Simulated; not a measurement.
## HfH2: strain energy, fitted

HfH2, I4/mmm, a = 3.491 Å, c = 4.308 Å. The structure is a COD entry; whether it is the stable form wasn't checked. The program: PBE, PAW, 420 eV, Γ-centred 10×10×8 mesh on 6 atoms, Gaussian smearing 0.10 eV; no spin polarisation. Series: uniaxial strain along c, with a, b and atoms relaxed; x is the strain in per cent. y is the free energy over the unstrained cell, V0 = 8.752 Å³/atom.

```tsv
x (%)	y (meV/atom)
-3.0	?
-2.0	0.70
-1.0	0.01
0.0	0.00
1.0	0.61
2.0	1.71
3.0	3.05
```

Problem. Fit y = c2 x² + c3 x³ to the other rows, turn c2 into a modulus, and predict the missing energy.

Solution. Least squares on the rows shown. y = 0.2585 x² + 0.03284 x³. In eV per unit strain² c2 is 2.585; this is Young's modulus along the axis (E = ½ Y V0 ε²): 2 × 2.585 × 160.2 / (8.752) = 95 GPa. The unstrained cell keeps some stress along the strain, worth a slope of 0.25 meV/atom per %, which the form leaves out. With a term in x⁴ added, the coefficient of x² becomes 0.4126, 60 % more, which shows how far this figure hangs on the form. At x = -3.0 the fit asked for gives 1.44 meV/atom. The run gave 2.06 meV/atom, so the fit is 0.62 meV/atom too low, 20 % of the span of the series, against an rms of 0.26 meV/atom on the fitted rows. The row lies outside the fitted range. With a term in x⁴ added, a fit to the same known rows predicts -0.44 meV/atom, further off still.

Spin–orbit coupling is left out, which can shift energies with elements as heavy as these.

Wall time of the runs with 6 atoms in the input, where recorded: PBE single point, 9.5 s; PBE cell relaxation (6 runs), 38 to 59 s each. They ran on one thread (processor not recorded). Launch command of the longest: `dft run input.yaml --threads 1 --pin off --max-ram 1331MiB --backend cpu --events-out ev --progress --plain --runs-dir out`. Each time covers all that its run computed. The program was a development build.
